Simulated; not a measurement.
# LaS (rocksalt): zero-pressure volume and bulk modulus with revPBE + D3(BJ), part 2 of 2

Aim: take the cell of LaS (rocksalt) to zero pressure with revPBE + D3(BJ), then fit an equation of state.

DFT revPBE + D3(BJ), scalar-relativistic, plane waves, PAW. Earlier steps stand in the parts before.

## 5. Volume × 0.98 of the new zero

Input file input.yaml:

```yaml
crystal:
  lattice:
    - [0.0, 2.8777035815, 2.8777035815]
    - [2.8777035815, 0.0, 2.8777035815]
    - [2.8777035815, 2.8777035815, 0.0]
  atoms:
    - { symbol: La, position: [0.5, 0.5, 0.5] }
    - { symbol: S, position: [0.0, 0.0, 0.0] }
basis:
  ecutwfc: 420
  ecutrho_ratio: 4
kpoints:
  mp_grid: { grid: [8, 8, 8] }
hamiltonian:
  xc: revpbe
  dispersion: d3bj
scf:
  occupations: { method: gaussian, width: 0.05 }
output:
  forces: true
  stress: true
  eigenvalues: true
```

Launch:

```console
$ dft run input.yaml --threads 4 --pin off --max-ram 6144MiB --backend cpu --events-out ev --progress --plain --runs-dir out
```

Output, shortened:

```text
Warning: RAYON_NUM_THREADS=4 ignored (pool sized by the plan → 4); use --threads N
[...]
Pseudopotentials: kind: paw
Pseudopotential: La, paw, valence charge 11, recommended cutoff 420 eV (normal), La.paw
Pseudopotential: S, paw, valence charge 6, recommended cutoff 420 eV (normal), S.paw
Functional definition: revPBE
[...]
Crystal: 2 atoms, lattice volume = 47.662 Å³
Basis set: ecut = 420 eV, 941 PW (Γ), exchange–correlation on 60×60×60 points (8 copies of the dense FFT grid, shifted against one another)
Bands: 13, of which v1, the nominal top of the filled ones, is band 9 counted from 1 (8 counted from 0)
Symmetry: 48 space group operations
Space group: Fm-3m (ITA 225), of the structure as read, at distance tolerance 3.6e-5 Å
k-points: 29 of 512
[...]
SCF iter   1: F=—  HF=-7167.243348 eV  |F-HF|=—  |Δ(HF+E_count)|=         —  Δρ=1.58e-3  dr2=5.03e-4  ethr=1.77e-3  ⟨swp⟩=4.5  Hψ=1897  notcnv=0
[...]
SCF iter   6: F=-7167.242703 eV  HF=-7167.242703 eV  |F-HF|=3.06e-10  |Δ(HF+E_count)|=   7.37e-8  Δρ=1.20e-6  dr2=6.76e-10  ethr=3.11e-10  ⟨swp⟩=4.2  Hψ=1523  notcnv=0
[...]
SCF converged after 6 iterations
Free energy (F): -7167.242703 eV
[...]
E sigma→0 (E₀):  -7167.241286 eV
Entropy (-TS):   -0.002833 eV (-1.417 meV/atom)
Fermi energy:    12.499689 eV
[...]
--- Forces (eV/Å), atoms counted from 1 ---
  atom   1  La     0.00000000     0.00000000     0.00000000
  atom   2  S     -0.00000000    -0.00000000    -0.00000000
[...]
--- Stress (GPa, compression-positive) ---
        1.850050      -0.000000       0.000000
        0.000000       1.850050      -0.000000
        0.000000      -0.000000       1.850050
  P = ⅓ Tr σ = 1.8500 GPa (18.500 kbar)
--- Band table (eV; the first three rows and the last of 29) ---
  k-point 0: bands = ["-20.4346", "-3.9403", "-3.9403", "-3.9403", "-1.5361", "9.1822", "9.1822", "9.1822", "12.6765", "12.6765", "12.6765", "13.6894", "13.6894"]
[...]
```

It took 0.46 s on 4 threads of Arm Neoverse V2, shared host; peak memory 0.33 GiB.

This gives: volume 23.831 Å³/atom, pressure 1.85 GPa, a metal on this mesh.

## 6. Volume × 1.02 of the new zero

Changes to input.yaml since step 5:

```diff
@@ -2,5 +2,5 @@
   lattice:
-    - [0.0, 2.8777035815, 2.8777035815]
-    - [2.8777035815, 0.0, 2.8777035815]
-    - [2.8777035815, 2.8777035815, 0.0]
+    - [0.0, 2.916335085, 2.916335085]
+    - [2.916335085, 0.0, 2.916335085]
+    - [2.916335085, 2.916335085, 0.0]
   atoms:
```

Launch:

```console
$ dft run input.yaml --threads 4 --pin off --max-ram 6144MiB --backend cpu --events-out ev --progress --plain --runs-dir out
```

Output, shortened:

```text
Warning: RAYON_NUM_THREADS=4 ignored (pool sized by the plan → 4); use --threads N
[...]
Pseudopotentials: kind: paw
Pseudopotential: La, paw, valence charge 11, recommended cutoff 420 eV (normal), La.paw
Pseudopotential: S, paw, valence charge 6, recommended cutoff 420 eV (normal), S.paw
Functional definition: revPBE
[...]
Crystal: 2 atoms, lattice volume = 49.607 Å³
Basis set: ecut = 420 eV, 941 PW (Γ), exchange–correlation on 60×60×60 points (8 copies of the dense FFT grid, shifted against one another)
Bands: 13, of which v1, the nominal top of the filled ones, is band 9 counted from 1 (8 counted from 0)
Symmetry: 48 space group operations
Space group: Fm-3m (ITA 225), of the structure as read, at distance tolerance 3.7e-5 Å
k-points: 29 of 512
[...]
SCF iter   1: F=—  HF=-7167.243586 eV  |F-HF|=—  |Δ(HF+E_count)|=         —  Δρ=1.66e-3  dr2=6.97e-4  ethr=1.77e-3  ⟨swp⟩=4.4  Hψ=1888  notcnv=0
[...]
SCF iter   6: F=-7167.243117 eV  HF=-7167.243117 eV  |F-HF|=3.95e-10  |Δ(HF+E_count)|=   7.00e-8  Δρ=1.33e-6  dr2=8.49e-10  ethr=2.59e-10  ⟨swp⟩=4.0  Hψ=1502  notcnv=0
[...]
SCF converged after 6 iterations
Free energy (F): -7167.243117 eV
[...]
E sigma→0 (E₀):  -7167.241655 eV
Entropy (-TS):   -0.002924 eV (-1.462 meV/atom)
Fermi energy:    11.992187 eV
[...]
--- Forces (eV/Å), atoms counted from 1 ---
  atom   1  La     0.00000000    -0.00000000    -0.00000000
  atom   2  S     -0.00000000     0.00000000     0.00000000
[...]
--- Stress (GPa, compression-positive) ---
       -1.652203       0.000000       0.000000
       -0.000000      -1.652203      -0.000000
        0.000000      -0.000000      -1.652203
  P = ⅓ Tr σ = -1.6522 GPa (-16.522 kbar)
--- Band table (eV; the first three rows and the last of 29) ---
  k-point 0: bands = ["-21.0828", "-4.6025", "-4.6025", "-4.6025", "-1.9930", "8.6672", "8.6672", "8.6672", "12.1776", "12.1776", "12.1776", "13.1429", "13.1429"]
[...]
```

It took 0.94 s on 4 threads of Arm Neoverse V2, shared host; peak memory 0.33 GiB.

In short: volume 24.803 Å³/atom, pressure -1.65 GPa, no gap.

## 7. Volume × 0.96 of the new zero

Changes to input.yaml since step 6:

```diff
@@ -2,5 +2,5 @@
   lattice:
-    - [0.0, 2.916335085, 2.916335085]
-    - [2.916335085, 0.0, 2.916335085]
-    - [2.916335085, 2.916335085, 0.0]
+    - [0.0, 2.8579926644, 2.8579926644]
+    - [2.8579926644, 0.0, 2.8579926644]
+    - [2.8579926644, 2.8579926644, 0.0]
   atoms:
```

Launch:

```console
$ dft run input.yaml --threads 4 --pin off --max-ram 6144MiB --backend cpu --events-out ev --progress --plain --runs-dir out
```

Output, shortened:

```text
Warning: RAYON_NUM_THREADS=4 ignored (pool sized by the plan → 4); use --threads N
[...]
Pseudopotentials: kind: paw
Pseudopotential: La, paw, valence charge 11, recommended cutoff 420 eV (normal), La.paw
Pseudopotential: S, paw, valence charge 6, recommended cutoff 420 eV (normal), S.paw
Functional definition: revPBE
[...]
Crystal: 2 atoms, lattice volume = 46.689 Å³
Basis set: ecut = 420 eV, 941 PW (Γ), exchange–correlation on 60×60×60 points (8 copies of the dense FFT grid, shifted against one another)
Bands: 13, of which v1, the nominal top of the filled ones, is band 9 counted from 1 (8 counted from 0)
Symmetry: 48 space group operations
Space group: Fm-3m (ITA 225), of the structure as read, at distance tolerance 3.6e-5 Å
k-points: 29 of 512
[...]
SCF iter   1: F=—  HF=-7167.225887 eV  |F-HF|=—  |Δ(HF+E_count)|=         —  Δρ=1.56e-3  dr2=4.33e-4  ethr=1.77e-3  ⟨swp⟩=4.5  Hψ=1914  notcnv=0
[...]
SCF iter   6: F=-7167.225317 eV  HF=-7167.225317 eV  |F-HF|=8.41e-10  |Δ(HF+E_count)|=   1.00e-7  Δρ=2.40e-6  dr2=1.58e-9  ethr=5.88e-10  ⟨swp⟩=5.8  Hψ=1767  notcnv=0
[...]
SCF converged after 6 iterations
Free energy (F): -7167.225317 eV
[...]
E sigma→0 (E₀):  -7167.223926 eV
Entropy (-TS):   -0.002783 eV (-1.391 meV/atom)
Fermi energy:    12.766726 eV
[...]
--- Forces (eV/Å), atoms counted from 1 ---
  atom   1  La     0.00000000    -0.00000000    -0.00000000
  atom   2  S     -0.00000000    -0.00000000    -0.00000000
[...]
--- Stress (GPa, compression-positive) ---
        3.915997      -0.000000       0.000000
       -0.000000       3.915997       0.000000
       -0.000000       0.000000       3.915997
  P = ⅓ Tr σ = 3.9160 GPa (39.160 kbar)
--- Band table (eV; the first three rows and the last of 29) ---
  k-point 0: bands = ["-20.0947", "-3.5916", "-3.5916", "-3.5916", "-1.2912", "9.4563", "9.4563", "9.4563", "12.9390", "12.9390", "12.9390", "13.9773", "13.9773"]
[...]
```

Run time: 0.46 s. Hardware: 4 threads of Arm Neoverse V2, shared host; peak memory 0.33 GiB.

In short: volume 23.344 Å³/atom, pressure 3.92 GPa, no gap.

## 8. Volume × 1.04 of the new zero

Changes to input.yaml since step 7:

```diff
@@ -2,5 +2,5 @@
   lattice:
-    - [0.0, 2.8579926644, 2.8579926644]
-    - [2.8579926644, 0.0, 2.8579926644]
-    - [2.8579926644, 2.8579926644, 0.0]
+    - [0.0, 2.9352728565, 2.9352728565]
+    - [2.9352728565, 0.0, 2.9352728565]
+    - [2.9352728565, 2.9352728565, 0.0]
   atoms:
```

Launch:

```console
$ dft run input.yaml --threads 4 --pin off --max-ram 6144MiB --backend cpu --events-out ev --progress --plain --runs-dir out
```

Output, shortened:

```text
Warning: RAYON_NUM_THREADS=4 ignored (pool sized by the plan → 4); use --threads N
[...]
Pseudopotentials: kind: paw
Pseudopotential: La, paw, valence charge 11, recommended cutoff 420 eV (normal), La.paw
Pseudopotential: S, paw, valence charge 6, recommended cutoff 420 eV (normal), S.paw
Functional definition: revPBE
[...]
Crystal: 2 atoms, lattice volume = 50.580 Å³
Basis set: ecut = 420 eV, 965 PW (Γ), exchange–correlation on 60×60×60 points (8 copies of the dense FFT grid, shifted against one another)
Bands: 13, of which v1, the nominal top of the filled ones, is band 9 counted from 1 (8 counted from 0)
Symmetry: 48 space group operations
Space group: Fm-3m (ITA 225), of the structure as read, at distance tolerance 3.7e-5 Å
k-points: 29 of 512
[...]
SCF iter   1: F=—  HF=-7167.228930 eV  |F-HF|=—  |Δ(HF+E_count)|=         —  Δρ=1.69e-3  dr2=7.78e-4  ethr=1.77e-3  ⟨swp⟩=4.4  Hψ=1885  notcnv=0
[...]
SCF iter   6: F=-7167.228513 eV  HF=-7167.228513 eV  |F-HF|=4.29e-10  |Δ(HF+E_count)|=   7.10e-8  Δρ=1.41e-6  dr2=9.01e-10  ethr=2.67e-10  ⟨swp⟩=3.9  Hψ=1491  notcnv=0
[...]
SCF converged after 6 iterations
Free energy (F): -7167.228513 eV
[...]
E sigma→0 (E₀):  -7167.227030 eV
Entropy (-TS):   -0.002965 eV (-1.482 meV/atom)
Fermi energy:    11.750790 eV
[...]
--- Forces (eV/Å), atoms counted from 1 ---
  atom   1  La     0.00000000    -0.00000000    -0.00000000
  atom   2  S     -0.00000000    -0.00000000    -0.00000000
[...]
--- Stress (GPa, compression-positive) ---
       -3.131473      -0.000000      -0.000000
        0.000000      -3.131473      -0.000000
        0.000000      -0.000000      -3.131473
  P = ⅓ Tr σ = -3.1315 GPa (-31.315 kbar)
--- Band table (eV; the first three rows and the last of 29) ---
  k-point 0: bands = ["-21.3919", "-4.9172", "-4.9172", "-4.9172", "-2.2064", "8.4249", "8.4249", "8.4249", "11.9403", "11.9403", "11.9403", "12.8834", "12.8834"]
[...]
```

It took 0.47 s on 4 threads of Arm Neoverse V2, shared host; peak memory 0.34 GiB.

In short: volume 25.290 Å³/atom, pressure -3.13 GPa, metallic.

## 9. Energy and pressure against volume

Energies have the smearing extrapolated to zero and count from the lowest point.

```csv
volume (Å³/atom),energy (meV/atom),pressure (GPa)
23.344,11.43,3.92
23.831,2.75,1.85
24.317,0.00,0.00
24.803,2.56,-1.65
25.290,9.88,-3.13
```

volume (Å³/atom), energy (meV/atom) and a bar:
```
    23.34       11.4 ##############################
    23.83        2.7 #######
    24.32        0.0 
    24.80        2.6 #######
    25.29        9.9 ##########################
```

## 10. Results

The summary covers parts 1 to 2.

| quantity | value |
| --- | --- |
| V0 | 24.317 Å³/atom |
| B0 | 87 GPa |
| gap on the mesh | none (metal) |
| dispersion energy | -757 meV/atom |
| time in all | 3.7 s |

In words: revPBE + D3(BJ) puts the minimum at 24.32 Å³/atom, -2.4 % from the cell given, which stood at 1.8 GPa under PBE, with a bulk modulus of 87 GPa. A measured lattice constant a of LaS is 5.852 Å (powder; “Elastic constants and high-pressure structural transitions in lanthanum monochalcogenides from experiment and theory”, 2007, arxiv:cond-mat/0701778); the calculated 5.794 Å misses it by -1.0 %. The calculation is for 0 K without zero-point motion. The PAW datasets were made for PBE. Spin polarisation wasn't allowed in this run.
